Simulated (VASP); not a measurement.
# CaS (Oldhamite) (Fm-3m) in VASP: settings compared, part 2 of 2

VASP 6.6.1. The steps go on from the part before.

**3. Band structure, PBEsol**

Contents of POSCAR:

```
CaS
1.0
    0.0000000000      2.8430000000      2.8430000000
    2.8430000000      0.0000000000      2.8430000000
    2.8430000000      2.8430000000      0.0000000000
Ca S
1 1
Direct
    0.0000000000      0.0000000000      0.0000000000
    0.5000000000      0.5000000000      0.5000000000
```

Contents of INCAR.step1:

```
SYSTEM = CaS
PREC = Accurate
ENCUT = 520
EDIFF = 1E-6
ISMEAR = 0
SIGMA = 0.02
LREAL = .FALSE.
LASPH = .TRUE.
NELM = 80
ALGO = Normal
ISIF = 2
LWAVE = .FALSE.
LCHARG = .TRUE.
GGA = PS
```

Contents of KPOINTS.step1:

```
Automatic mesh
0
G
  8 8 8
  0 0 0
```

Contents of INCAR.step2:

```
SYSTEM = CaS
PREC = Accurate
ENCUT = 520
EDIFF = 1E-6
ISMEAR = 0
SIGMA = 0.05
LREAL = .FALSE.
LASPH = .TRUE.
NELM = 80
ALGO = Normal
ISIF = 2
LWAVE = .FALSE.
LCHARG = .FALSE.
GGA = PS
ICHARG = 11
```

Contents of KPOINTS.step2:

```
path GXWKGLUWLK,UX
15
line-mode
reciprocal
 0.0000000000  0.0000000000  0.0000000000  G
 0.5000000000  0.0000000000  0.5000000000  X

 0.5000000000  0.0000000000  0.5000000000  X
 0.5000000000  0.2500000000  0.7500000000  W

 0.5000000000  0.2500000000  0.7500000000  W
 0.3750000000  0.3750000000  0.7500000000  K

 0.3750000000  0.3750000000  0.7500000000  K
 0.0000000000  0.0000000000  0.0000000000  G

 0.0000000000  0.0000000000  0.0000000000  G
 0.5000000000  0.5000000000  0.5000000000  L

 0.5000000000  0.5000000000  0.5000000000  L
 0.6250000000  0.2500000000  0.6250000000  U

 0.6250000000  0.2500000000  0.6250000000  U
 0.5000000000  0.2500000000  0.7500000000  W

 0.5000000000  0.2500000000  0.7500000000  W
 0.5000000000  0.5000000000  0.5000000000  L

 0.5000000000  0.5000000000  0.5000000000  L
 0.3750000000  0.3750000000  0.7500000000  K

 0.6250000000  0.2500000000  0.6250000000  U
 0.5000000000  0.0000000000  0.5000000000  X
```

Potentials or basis: VASP PAW PBE potentials, release 64 (Ca_sv, S).

The run is started by

```
$ cat potpaw_PBE.64/Ca_sv/POTCAR potpaw_PBE.64/S/POTCAR > POTCAR
$ cp INCAR.step1 INCAR
$ cp KPOINTS.step1 KPOINTS
$ mpirun -np 1 vasp_std > vasp.out
$ cp INCAR.step2 INCAR
$ cp KPOINTS.step2 KPOINTS
$ mpirun -np 1 vasp_std > vasp.out
```

OUTCAR:

```text
SYSTEM = CaS
   PREC = Accurate
   ENCUT = 520
   EDIFF = 1E-6
   ISMEAR = 0
   LREAL = .FALSE.
   LASPH = .TRUE.
   NELM = 80
   ISIF = 2
   GGA = PS
   ICHARG = 11

 ion  position               nearest neighbor table
   1  0.000  0.000  0.000-   2 2.84   2 2.84   2 2.84   2 2.84   2 2.84   2 2.84
   2  0.500  0.500  0.500-   1 2.84   1 2.84   1 2.84   1 2.84   1 2.84   1 2.84

  LATTYP: Found a face centered cubic cell.
 ALAT       =     5.6860000000

  Lattice vectors:

 A1 = (   0.0000000000,   2.8430000000,   2.8430000000)
 A2 = (   2.8430000000,   0.0000000000,   2.8430000000)
 A3 = (   2.8430000000,   2.8430000000,   0.0000000000)

Analysis of symmetry for initial positions (statically):
=====================================================================
 Subroutine PRICEL returns:
 Original cell was already a primitive cell.

 Routine SETGRP: Setting up the symmetry group for a
 face centered cubic supercell.

 Subroutine GETGRP returns: Found 48 space group operations
 (whereof 48 operations were pure point group operations)
 out of a pool of 48 trial point group operations.

The static configuration has the point symmetry O_h .

Analysis of symmetry for dynamics (positions and initial velocities):
[... 160 lines left out ...]
 k-point     1 :       0.0000    0.0000    0.0000
  band No.  band energies     occupation
      1     -36.2962      2.00000
      2     -17.3587      2.00000
      3     -17.3587      2.00000
      4     -17.3587      2.00000
      5      -8.6633      2.00000
      6       2.6824      2.00000
      7       2.6824      2.00000
      8       2.6824      2.00000
      9       6.6807      0.00000
     10       6.7687      0.00000
     11       6.7687      0.00000
     12       6.7687      0.00000
[... 331 lines left out ...]
 k-point    24 :       0.5000    0.1429    0.6429
  band No.  band energies     occupation
      1     -36.2801      2.00000
      2     -17.4741      2.00000
      3     -17.4251      2.00000
      4     -17.4169      2.00000
      5      -7.9462      2.00000
      6       0.5100      2.00000
      7       1.3573      2.00000
      8       1.3648      2.00000
      9       5.9498      0.00000
     10       8.5040      0.00000
     11       8.8107      0.00000
     12       9.2509      0.00000

 [... further k-points ...]
[... 5 lines left out ...]
  --------------------------------------------------------------------------------------
  -------------------------------------------------------------------------------------
  Total        0.6825131      0.6825131      0.6825131      0.0000000      0.0000000     -0.0000000
  in kB       23.7936471     23.7936471     23.7936471      0.0000000      0.0000000     -0.0000000
  external PRESSURE =      23.7936471 kB  Pullay stress =       0.0000000 kB

 VOLUME and BASIS-vectors are now :
 -----------------------------------------------------------------------------
  energy-cutoff  :      520.00
  volume of cell :       45.96
      direct lattice vectors                 reciprocal lattice vectors
     0.000000000  2.843000000  2.843000000    -0.175870559  0.175870559  0.175870559
     2.843000000  0.000000000  2.843000000     0.175870559 -0.175870559  0.175870559
     2.843000000  2.843000000  0.000000000     0.175870559  0.175870559 -0.175870559

 POSITION                                       TOTAL-FORCE (eV/Angst)
 -----------------------------------------------------------------------------------
      0.00000      0.00000      0.00000        -0.000000      0.000000      0.000000
      2.84300      2.84300      2.84300         0.000000      0.000000     -0.000000
 -----------------------------------------------------------------------------------
    total drift:                               -0.000000      0.000000      0.000000

  FREE ENERGIE OF THE ION-ELECTRON SYSTEM (eV)
  ---------------------------------------------------
  free  energy   TOTEN  =       -10.6946541365 eV

  energy  without entropy=      -10.6946541365  energy(sigma->0) =      -10.69465414
```

OUTCAR.step1:

```text
SYSTEM = CaS
   PREC = Accurate
   ENCUT = 520
   EDIFF = 1E-6
   ISMEAR = 0
   LREAL = .FALSE.
   LASPH = .TRUE.
[... 583 lines left out ...]
      0.00000      0.00000      0.00000         0.000000      0.000000      0.000000
      2.84300      2.84300      2.84300        -0.000000      0.000000      0.000000
 -----------------------------------------------------------------------------------
    total drift:                               -0.000000      0.000000      0.000000

  FREE ENERGIE OF THE ION-ELECTRON SYSTEM (eV)
  ---------------------------------------------------
  free  energy   TOTEN  =       -10.9117404472 eV

  energy  without entropy=      -10.9117404472  energy(sigma->0) =      -10.91174045
```

OSZICAR.step1:

```text
N       E                     dE             d eps       ncg     rms          rms(c)
DAV:   1     0.110711648762E+03    0.11071E+03   -0.76645E+03   696   0.125E+03
DAV:   2    -0.549506081749E+01   -0.11621E+03   -0.11134E+03   760   0.291E+02
DAV:   3    -0.108466156476E+02   -0.53516E+01   -0.52921E+01   896   0.599E+01
DAV:   4    -0.111397424663E+02   -0.29313E+00   -0.29281E+00  1216   0.124E+01
DAV:   5    -0.111419457284E+02   -0.22033E-02   -0.22029E-02   880   0.114E+00    0.486E+00
DAV:   6    -0.109233025134E+02    0.21864E+00   -0.52673E-01   864   0.388E+00    0.320E+00
DAV:   7    -0.109103495626E+02    0.12953E-01   -0.12244E-01  1080   0.235E+00    0.141E+00
DAV:   8    -0.109116342059E+02   -0.12846E-02   -0.15296E-02   852   0.117E+00    0.125E-01
DAV:   9    -0.109115950527E+02    0.39153E-04   -0.13407E-03   900   0.318E-01    0.898E-02
DAV:  10    -0.109117346875E+02   -0.13963E-03   -0.29882E-04  1064   0.148E-01    0.213E-02
DAV:  11    -0.109117406970E+02   -0.60095E-05   -0.69387E-05   916   0.906E-02    0.146E-02
DAV:  12    -0.109117404472E+02    0.24977E-06   -0.50919E-06   936   0.175E-02
   1 F= -.10911740E+02 E0= -.10911740E+02  d E =-.370783E-48
```

It took 27 s on 1 thread of Intel Xeon 6975P-C (Granite Rapids), shared host; peak memory 0.22 GiB.

What came out:

| Item | Value |
| --- | --- |
| Band gap on the k mesh | 2.22 eV, indirect (least direct gap 3.05 eV) |
| Band gap along the path | 2.22 eV, indirect (least direct gap 3.05 eV) |

Levels at the corners of the path, in eV from the valence-band top:
| point | band 6 | band 7 | band 8 | band 9 | band 10 | band 11 |
| --- | --- | --- | --- | --- | --- | --- |
| Γ | 0.00 | 0.00 | 0.00 | 4.00 | 4.09 | 4.09 |
| X | -2.33 | -0.82 | -0.82 | 2.22 | 5.59 | 5.91 |
| X | -2.33 | -0.82 | -0.82 | 2.22 | 5.59 | 5.91 |
| W | -1.83 | -1.83 | -1.59 | 4.76 | 4.76 | 5.95 |
| W | -1.83 | -1.83 | -1.59 | 4.76 | 4.76 | 5.95 |
| K | -2.09 | -1.92 | -1.05 | 3.58 | 6.28 | 6.40 |
| K | -2.09 | -1.92 | -1.05 | 3.58 | 6.28 | 6.42 |
| Γ | 0.00 | 0.00 | 0.00 | 4.00 | 4.09 | 4.09 |
| Γ | 0.00 | 0.00 | 0.00 | 4.00 | 4.09 | 4.09 |
| L | -3.18 | -1.19 | -1.19 | 5.06 | 6.03 | 6.18 |
| L | -3.18 | -1.19 | -1.19 | 5.06 | 6.03 | 6.18 |
| U | -2.09 | -1.92 | -1.05 | 3.58 | 6.29 | 6.42 |
| U | -2.09 | -1.92 | -1.05 | 3.58 | 6.28 | 6.41 |
| W | -1.83 | -1.83 | -1.59 | 4.76 | 4.76 | 5.95 |
| W | -1.83 | -1.83 | -1.59 | 4.76 | 4.76 | 5.95 |
| L | -3.18 | -1.19 | -1.19 | 5.06 | 6.03 | 6.18 |
| L | -3.18 | -1.19 | -1.19 | 5.06 | 6.03 | 6.18 |
| K | -2.09 | -1.92 | -1.05 | 3.58 | 6.28 | 6.41 |
| U | -2.09 | -1.92 | -1.05 | 3.58 | 6.28 | 6.40 |
| X | -2.33 | -0.82 | -0.82 | 2.22 | 5.59 | 5.91 |

Caveat: the log is that of the step along the path at fixed density, whose energy, stress, charges and moments have no meaning; the PAW data sets were made with another functional, which shifts forces and pressure a little. As with any semilocal functional, this PBEsol gap is likely too small.
